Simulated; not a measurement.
TiNi:

```xyz
4
Lattice="2.8837 0.0000 0.0000 0.0000 4.1062 0.0000 -0.6446 0.0000 4.6227" Properties=species:S:1:pos:R:3 pbc="T T T"
Ni   -0.0011    3.0796    0.8080
Ni    2.2402    1.0266    3.8146
Ti    1.5161    1.0266    1.3017
Ti    0.7230    3.0796    3.3209
```

Base run:

* Program: an electronic-structure code
* Functional: PBEsol
* Potentials or basis: all-electron LAPW, scalar-relativistic
* Cutoff: 274 eV (chosen from the basis error)
* Basis error allowed: 0.002 eV/atom
* k mesh: 9 × 7 × 6
* Occupations: fermi-dirac, width 0.05 eV
* Spin: collinear spin, ferromagnetic start
* Starting moments: [1.0, 1.0, 1.0, 1.0] μB

Its results: pressure -5.9 GPa; net moment 0.00 μB per cell; largest force 0.143 eV/Å.

Question: The run is repeated on the same cell with these changes: functional from PBEsol to LDA. What comes out?

Answer: Pressure -11.3 GPa; net moment 0.00 μB per cell; largest force 0.185 eV/Å.

LDA binds more tightly than PBEsol, so the same cell stands under less pressure.

Caveats: the starting moments weren't kept.

Wall time of the runs with 4 atoms in the input: LDA band structure, 42 s; PBEsol band structure, 42 s. They ran on 4 threads of Arm Neoverse V2. The times give a sense of scale, and aren't a controlled comparison. The hosts were shared with other jobs. The program was a development build.
